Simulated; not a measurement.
Input and command of a calculation (plane waves; scalar-relativistic PAW potentials unless the input names others):

```yaml
crystal:
  lattice:
    - [0.0, 3.0438693064, 3.3357471851]
    - [3.6276250638, 0.0, 3.3357471851]
    - [3.6276250638, 3.0438693064, 0.0]
  atoms:
    - { symbol: Li, position: [0.25, 0.25, 0.25] }
    - { symbol: Li, position: [0.0, 0.0, 0.0] }
    - { symbol: Cd, position: [0.75, 0.75, 0.75] }
    - { symbol: Cd, position: [0.5, 0.5, 0.5] }
basis:
  ecutwfc: 500
kpoints:
  mp_grid: { grid: [12, 12, 12] }
hamiltonian:
  xc: r2scan
scf:
  occupations: { method: gaussian, width: 0.15 }
  max_iter: many
output:
  forces: true
  eigenvalues: true
  stress: true
```

```bash
dft run input.yaml --threads 1 --pin off --max-ram 2560MiB --backend cpu --events-out ev --progress --plain --runs-dir out
```

Task: Will this input run?

Result: The program refuses it, because of a value of the wrong type (scf.max_iter: not typed → "many"). Without that key it is accepted.

Abridged log:
```
Error: YAML parse error: error: line 19 column 13: invalid u64
  --> <input>:19:13
   |
17 | scf:
18 |   occupations: { method: gaussian, width: 0.15 }
19 |   max_iter: many
   |             ^ invalid u64
20 | output:
21 |   forces: true
   |
```